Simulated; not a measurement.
Crystal: EuO.

```
Eu O
1.0
     0.00000    2.57195    2.57195
     2.57195    0.00000    2.57195
     2.57195    2.57195    0.00000
Eu O
1 1
Direct
  0.00000 0.00000 0.00000
  0.50000 0.50000 0.50000
```

Base run:

```yaml
Program: an electronic-structure code
Functional: PBE
Potentials_or_basis: built-in PAW
Cutoff: "420 eV (not typed: the program's choice for these potentials)"
k_mesh: 7 × 7 × 7
Occupations: fermi-dirac, width 0.05 eV
Spin: non-collinear spin, ferromagnetic start, spin-orbit coupling
Starting_moments: "[[0.0, 0.0, 7.0], [0.0, 0.0, 0.0]] μB"
```

Its results: band gap on the k mesh none (metal or under the smearing width); pressure -4.6 GPa; net moment 6.92 μB per cell.

The run is repeated on the same cell with these changes: functional from PBE to r2SCAN; cutoff from 420 eV (not typed: the program's choice for these potentials) to 500 eV (not typed: the program's choice for these potentials). What comes out?

Band gap on the k mesh none (metal or under the smearing width); pressure -5.7 GPa; net moment 6.94 μB per cell.

Caveats: a cell with one magnetic atom can't hold antiferromagnetic order, which such compounds often take; without U or exact exchange the f levels are misplaced, which can close gaps and shift moments and volumes; the thresholds are loose for stress (some runs); the magnetic or orbital state may not be the lowest (some runs); the PAW data sets come from PBE, with cores solved anew for the run's functional, which leaves a small shift of forces and pressure (some runs).

Wall-clock times with 2 atoms in the input: PBE band structure with spin-orbit coupling, 35 s on 2 threads of Arm Neoverse V1; r2SCAN band structure with spin-orbit coupling, 54 s on 2 threads of Arm Neoverse V2. Launch command: `dft run input.yaml --threads 2 --pin off --max-ram 5632MiB --backend cpu --events-out ev --progress --plain --runs-dir out`. The times give a sense of scale, and aren't a controlled comparison. The hosts were shared, and the program was a development build.
